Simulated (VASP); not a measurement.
Crystal: CdO.

```
Cd O
1.0
     3.64389    0.00000    0.00000
    -1.82195    3.15571    0.00000
     0.00000    0.00000    5.72849
Cd O
2 2
Direct
  0.33333 0.66667 0.99866
  0.66667 0.33333 0.49866
  0.33333 0.66667 0.38624
  0.66667 0.33333 0.88624
```

Measurements of this composition are mostly on another form, of space group No. 225.

```yaml
Program: VASP 6.6.1
Task: relaxation of cell and atoms
Functional: RPBE
Potentials_or_basis: VASP PAW PBE potentials, release 64 (Cd, O)
Cutoff: 600 eV
k_mesh: 8 × 8 × 5
Occupations: fermi-dirac, width 0.05 eV
Spin: no spin polarisation
```

At the start: pressure 7.1 GPa; volume 16.47 Å³/atom.

**Question.** How do energy, volume and symmetry change on relaxing?

**Answer.** Over 5 steps the energy falls by 25.7 meV/atom and the volume is 17.71 Å³/atom (+7.5 %); space group P6_3mc (No. 186, to 0.05 Å).

Step by step:
```
step  energy change (eV)  largest force (eV/Å)  pressure (GPa)  volume (Å³)
   1              0.0000                0.0166            7.08        65.87
   2             -0.0860                0.0208           -2.30        73.06
   3             -0.1025                0.0099            0.01        70.84
   4             -0.1025                0.0104           -0.10        70.94
   5             -0.1026                0.0169            0.03        70.83
```

Final structure:
```
Cd O
1.0
     3.73215    0.00000    0.00000
    -1.86607    3.23213    0.00000
     0.00000    0.00000    5.87170
Cd O
2 2
Direct
  0.33333 0.66667 0.99864
  0.66667 0.33333 0.49864
  0.33333 0.66667 0.38626
  0.66667 0.33333 0.88626
```

Caveat: the PAW data sets were made with another functional, which shifts forces and pressure a little.

The RPBE cell relaxation behind this (4 atoms in its input) took 2.5 min of wall time on one MPI rank of Intel Xeon Platinum 8488C (Sapphire Rapids). Command: `mpirun -np 1 vasp_std > vasp.out`. The host was shared, so the time is rough.
